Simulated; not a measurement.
# LaGe

The computed numbers are results of PBE, scalar-relativistic (no spin polarisation) in a plane-wave PAW code at 420 eV, Γ-centred 8×8×4 mesh, 0.05 eV Gaussian smearing; PAW files: the program's generated set soft_2.

```xyz
8
Lattice="2.2937 -6.9488 0.0000 2.2937 6.9488 0.0000 0.0000 0.0000 6.7806" Properties=species:S:1:pos:R:3 pbc="T T T"
La    2.2937   -6.2954    5.0854
La    2.2937    6.2954    1.6951
La    2.2937   -3.8117    1.6951
La    2.2937    3.8117    5.0854
Ge    2.2937   -1.3750    3.7602
Ge    2.2937    1.3750    0.3699
Ge    2.2937    1.3750    3.0203
Ge    2.2937   -1.3750    6.4106
```

The chain of runs began from a cell as deposited in COD, expanded in volume.

The run above is the reference. The same cell was run again with other input settings; several of them aren't fit for production, so the rows show the settings' effect and aren't properties of the material.

| keys changed | outcome | ΔE (meV/atom) | P (GPa) | gap on the mesh (eV) | cell moment (μB) | largest force component (eV/Å) | SCF iterations | rough core-seconds | new warnings |
| --- | --- | --- | --- | --- | --- | --- | --- | --- | --- |
| none (reference) | converged | 0.0 | 0.0 | metal | – | 0.005 | – | – | – |
| hamiltonian.hubbard: {"sites": [{"species": "La", "l": "f", "u_eff": 5.0}], "double_counting": "fll"}; kpoints.mp_grid.grid: [8, 8, 4] → [10, 10, 5]; hamiltonian.xc: "pbe" → "revpbe" | converged | – | 2.1 | metal | – | 0.067 | 9 | 100 | filled band counts differ across k points |
| hamiltonian.hubbard: {"sites": [{"species": "La", "l": "f", "u_eff": 1.0}], "double_counting": "fll"} | converged | – | 0.2 | metal | – | 0.014 | 9 | 90 | filled band counts differ across k points |
| hamiltonian.xc: "pbe" → "r2scan" | converged | – | -0.2 | metal | – | 0.105 | 9 | 60 | cutoff below recommended |
| hamiltonian.xc: "pbe" → "pbesol"; hamiltonian.hubbard: {"sites": [{"species": "La", "l": "f", "u_eff": 3.0}], "double_counting": "fll"}; scf.occupations.width: 0.05 → null; scf.occupations.method: "gaussian" → "tetrahedron_uncorrected" | converged | – | -2.3 | metal | – | 0.075 | 9 | 80 | band table not solved further; filled band counts differ across k points |
| basis.xc_grid: 3 | converged | 0.0 | 0.0 | metal | – | 0.005 | 7 | 40 | – |
| scf.lower_state_search: "light"; accuracy: "low" | converged | 0.0 | 0.0 | metal | – | 0.005 | 7 | 40 | – |

These changes also left energy (to 0.1 meV/atom), pressure, gap, moment and forces as in the reference: crystal.symmetry: {"detect": false}; scf.mixing.preconditioner: "resta".

ΔE is the energy with the smearing extrapolated to zero. It is left out where the change alters the Hamiltonian or the spin treatment. The varied runs start from atomic densities (corrected by the program's trained start where that serves), with the default search for lower states unless a row changes it.

Problem. What happens with these changes: scf.convergence.dr2_threshold: 0.0001; kpoints.mp_grid.grid: [8, 8, 4] → [12, 12, 6]?

Solution. outcome converged, ΔE (meV/atom) -0.2, P (GPa) 0.0, gap on the mesh (eV) metal, largest force component (eV/Å) 0.020, SCF iterations 6, rough core-seconds 160, new warnings force scf threshold loose; stress scf threshold loose.

1 further run (cut off, refused for memory, with changed atoms or starts, or in doubt) is left out.

Of the reference: These numbers lack spin–orbit coupling.

Hardware for the timed runs behind this: 4 threads of Intel Xeon Platinum 8488C (Sapphire Rapids). The hosts were shared with other jobs. The program was a development build.
